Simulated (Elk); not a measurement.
**TlCl under changes of volume**

One of the cells (28.743 Å³/atom); the others are scaled copies at fixed shape and fractional positions:

```
Tl Cl
1.0
     3.85939    0.00000    0.00000
     0.00000    3.85939    0.00000
     0.00000    0.00000    3.85939
Tl Cl
1 1
Cartesian
  0.0000 0.0000 0.0000
  1.9297 1.9297 1.9297
```

| Property | Result |
| --- | --- |
| Program | Elk 11.2.3 (patched build) |
| Functional | PBE |
| Potentials or basis | APW+lo converged |
| rgkmax | 10 |
| k mesh | 7 × 7 × 7 |
| Occupations | fermi-dirac, width 0.05 eV |
| Spin | no spin polarisation |

| volume (Å³/atom) | energy over the lowest point (meV/atom) | gap on the mesh (eV) |
| --- | --- | --- |
| 26.488 | 29.35 | 2.46 |
| 27.052 | 18.98 | 2.49 |
| 27.615 | ? | ? |
| 28.743 | 1.98 | 2.57 |
| 29.306 | 0.19 | 2.59 |
| 29.870 | 0.00 | 2.62 |

Q: What does the run at 27.615 Å³/atom give?

A: Energy over the lowest point 11.14 meV/atom; gap on the mesh 2.51 eV.

Worked out: A Birch-Murnaghan fit of order 3 (a polynomial in V^(-2/3)) to the other rows has its minimum at 29.66 Å³/atom with B0 = V·E''(V) = 22 GPa and B' = 5.0. It gives 11.15 meV/atom at 27.615 Å³/atom, against the run's 11.14. A straight line through the other rows of the gap, of slope 1.31 eV per unit of ln V (its deformation potential), gives 2.52 eV, against the run's 2.51.

Energies are extrapolated to zero smearing.

Caveats: spin-orbit coupling is left out, which as a rule narrows the gap of such compounds by several tenths of an eV; an odd mesh through Γ misses points on the zone boundary, where band edges often lie.

Time and hardware: 6 timed runs behind this (PBE equation of state; inputs of 2 atoms) needed 15 to 17 s of wall time each (median 16 s), on 4 threads of Intel Xeon Platinum 8488C (Sapphire Rapids). Launch command: `OMP_NUM_THREADS=4 elk`. The hosts were shared with other jobs, which can slow a run.
